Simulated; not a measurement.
A trial cell of TiAl2, before relaxation:

```yaml
crystal:
  lattice:
    - [3.08144, 0.00000, 0.00000]
    - [0.00000, 3.44959, 0.00000]
    - [0.00000, 0.00000, 5.23811]
  atoms:
    - { symbol: Ti, position: [0.00000, 0.50000, 0.50000] }
    - { symbol: Al, position: [0.00000, 0.00000, 0.70024] }
    - { symbol: Al, position: [0.00000, 0.00000, 0.29976] }
```

These are results of DFT PBE, scalar-relativistic, plane waves, PAW, not measurements. Cutoff 420 eV, Gaussian smearing, Γ-centred meshes. Cell and atoms relax first on a coarse mesh and then on a finer one. In between, the cell is made exact in the group found at 0.06 Å. In metals the finer mesh still leaves noise of several meV/atom or more. The steps can't lower the symmetry of their start. No spin polarisation in the relaxation; trial moments died out in a coarse test.

A guess keeps its type if space group and coordination stay and the shape of the cell changes little (axis ratios within about 15 %, angles within 6°); the volume may change.

Task: Does this structure survive the relaxation?

Result: It doesn't keep its type. The symmetry stays Pmmm (No. 47). The volume per atom stays near 18.6 Å³. The shortest distance goes from 2.02 Å (Ti–Al) to 2.62 Å (Al–Al). Counting neighbours within 15 % of an atom's shortest distance, the start has Al 3, Ti 4 and the end Al 7, Ti 8. In detail, at the end Ti is surrounded by 4 Ti at 2.72–2.80 Å and 4 Al at 2.74 Å; Al is surrounded by 5 Al at 2.62–2.80 Å and 2 Ti at 2.74 Å.

Space group Pmmm (No. 47). a = 2.722 Å, b = 2.804 Å, c = 7.322 Å, α = 90.00°, β = 90.00°, γ = 90.00°
```
atom  site  symmetry       x       y       z
  Ti    1g       mmm  0.0000  0.5000  0.5000
  Al    2q       mm2  0.0000  0.0000  0.8210
```

The last run used a 16×16×6 mesh (in the run's order of axes) for its 3-atom cell and Gaussian smearing of 0.10 eV. Symmetry constrained the relaxation, so the result can be a saddle point. Another cell of TiAl2 relaxed alike, in Cmmm (a cell as deposited in COD), lies 0.66 eV/atom lower, so this cell isn't the stable form at this level.

Wall times, where recorded: PBE single point (2 runs, 3 atoms), 2.3 to 62 s each; PBE cell relaxation (3 runs, 3 to 6 atoms), 51 s to 2 min each. They ran on one thread of Arm Neoverse V1. Launch command: `dft run input.yaml --threads 1 --pin off --max-ram 2560MiB --backend cpu --events-out ev --progress --plain --runs-dir out`. Each time covers all that its run computed. The hosts were shared, and the program was a development build.
